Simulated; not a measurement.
Runs of the program on NiBi. The structure is hexagonal, space group P6_3/mmc (No. 194). Conventional cell: a = 4.118 Å, b = 4.118 Å, c = 5.244 Å, α = 90.00°, β = 90.00°, γ = 120.00°. Bi (site symmetry -6m2) has 6 Ni at 2.71 Å as nearest neighbours. Ni (site symmetry -3m) is surrounded by 2 Ni at 2.62 Å and 6 Bi at 2.71 Å. The cell comes from a database or a generator and needn't be the stable form of this composition.

| task | level | spin | U | fixed moment (μB) | cutoff (eV) | smearing | hubbard projectors | double counting | gap on the mesh (eV) | pressure (GPa) | moment (μB) |
| --- | --- | --- | --- | --- | --- | --- | --- | --- | --- | --- | --- |
| single point | PBE | collinear, ferromagnetic start | - | - | 420 | gaussian 0.1 eV | - | - | none | (a) | 0.00 |
| atomic charges | PBEsol+D3(BJ)+U | collinear, program default start | Ni d U = 1 eV | 0 | 420 | methfessel-paxton 0.1 eV | ortho-atomic (the default) | fll (the default) | - | -6.4 | 0.00 |
| single point | LDA | collinear, ferromagnetic start | - | - | 420 | gaussian 0.05 eV | - | - | none | -5.3 | 0.00 |
| single point | r2SCAN+D3(BJ) | collinear, ferromagnetic start | - | - | 500 | methfessel-paxton 0.1 eV | - | - | none | -2.1 | 0.00 |

Alike in all rows: potentials or basis built-in PAW; cell as given; k mesh 8 × 8 × 5.

**Question.** Fill in the values left out.

**Answer.** (a) 3.1.

Caveats: spin-orbit coupling is left out, which moves the levels of the heavy elements; the starting moments weren't kept (some runs); the PAW data sets come from PBE, with cores solved anew for the run's functional, which leaves a small shift of forces and pressure (some runs); the magnetic or orbital state may not be the lowest (some runs); the total moment is fixed, so each spin has its own Fermi level (some runs); the U is typed as a test and isn't derived for this compound (some runs); the thresholds are loose for stress (some runs).

A k mesh can miss the band edges, and the runs leave out spin-orbit coupling on Bi.

A gap of «none» marks a metal or a gap under the smearing width.

Time and hardware: 4 timed runs behind this (inputs of 4 atoms) took 8.3 to 41 s of wall time each, on 2 threads of Arm Neoverse V1. Among them: LDA single point, 8.3 s; PBE single point, 11 s; r2SCAN+D3(BJ) single point, 41 s. Launch command: `dft run input.yaml --threads 2 --pin off --max-ram 5632MiB --backend cpu --events-out ev --progress --plain --runs-dir out`. The times give a sense of scale, and aren't a controlled comparison. The hosts were shared, so the times are rough. The program was a development build.
